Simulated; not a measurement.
HgPt: levels along high-symmetry lines

```xyz
2
Lattice="2.9710 0.0000 0.0000 0.0000 2.9710 0.0000 0.0000 0.0000 3.8250" Properties=species:S:1:pos:R:3 pbc="T T T"
Hg    0.0000    0.0000    0.0000
Pt    1.4855    1.4855    1.9125
```

Atom numbers follow the list: Hg1, Pt2.

Conventional cell: a = 2.971 Å, b = 2.971 Å, c = 3.825 Å, α = 90.00°, β = 90.00°, γ = 90.00°. Hg (atom 1) has 8 Pt at 2.84 Å and 4 Hg at 2.97 Å as nearest neighbours. Pt (atom 2) has 8 Hg at 2.84 Å and 4 Pt at 2.97 Å as nearest neighbours.

The geometry is COD entry 1523215, unchecked; take it as a test cell.

No spin–orbit coupling, which matters for the heavy atoms here.

All numbers below come from an electronic-structure code, DFT, PBE, all-electron LAPW, scalar-relativistic.

The runs use a Γ-centred 12×12×10 k mesh, Fermi–Dirac smearing of 0.03 eV, basis error target 0.5 meV/atom, no spin polarisation.

Points in fractions of the reciprocal vectors of this cell: Γ (0, 0, 0), X (0, 0.5, 0), M (0.5, 0.5, 0), Z (0, 0, 0.5), R (0, 0.5, 0.5), A (0.5, 0.5, 0.5). The path joins them by straight lines in the order Γ–X–M–Γ–Z–R–A–Z–X; legs that retrace an earlier one aren't tabulated. Energies are in eV from the Fermi level.

**Question.** List the levels at R between -8 and 6 eV.

**Answer.** -7.42, -7.12, -6.89, -4.59, -3.53, -1.86, -1.56, -1.22, -1.17, -1.06, 2.73, 3.18.

**Question.** List the levels at A between -8 and 6 eV.

**Answer.** -7.91 (×2), -6.49, -5.65, -4.98, -4.48 (×2), -1.69, -0.02, 1.75, 5.07.

**Question.** List the levels at Γ between -8 and 6 eV.

**Answer.** -7.09 (×2), -6.45, -3.92, -3.02, -1.18 (×2), -0.91, 1.59.

**Question.** What is the band gap?

**Answer.** none: bands cross the Fermi level, a metal.

Timing: the run behind this (2 atoms in its input) took 2 min on one thread (processor not recorded). Launch command: `dft run input.yaml --threads 1 --pin off --max-ram 2048MiB --backend cpu --events-out ev --progress --plain --runs-dir out`. The program was a development build.
